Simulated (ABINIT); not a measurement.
The system is MnPd.

```xyz
2
Lattice="2.8770 0.0000 0.0000 0.0000 2.8770 0.0000 0.0000 0.0000 3.5850" Properties=species:S:1:pos:R:3 pbc="T T T"
Pd    1.4385    1.4385    1.7925
Mn    0.0000    0.0000    0.0000
```

Base run:

| Item | Value |
| --- | --- |
| Program | ABINIT 10.8.3 (patched build) |
| Functional | LDA |
| Potentials or basis | JTH PAW LDA v2.0 |
| Cutoff | 626 eV |
| k mesh | 7 × 7 × 6 |
| Occupations | fermi-dirac, width 0.05 eV |
| Spin | collinear spin, ferromagnetic start |
| Starting moments | [0.0, 4.0] μB |

Its results: band gap on the k mesh none (metal or under the smearing width); net moment 4.38 μB per cell; site moments Pd +0.38; Mn +3.74 μB.

Task: The run is repeated on the same cell with these changes: k mesh from 7 × 7 × 6 to 4 × 4 × 3. What comes out?

Result: Band gap on the k mesh none (metal or under the smearing width); net moment 3.96 μB per cell; site moments Pd +0.30; Mn +3.48 μB.

Caveats: some runs use coarse meshes.

Cost: of two timed runs behind this (LDA single point; inputs of 2 atoms), the shorter took 23 s of wall time and the longer 77 s, on one thread of Intel Xeon Platinum 8488C (Sapphire Rapids). Launch command: `abinit run.abi > log 2>&1`. The hosts were shared with other jobs.
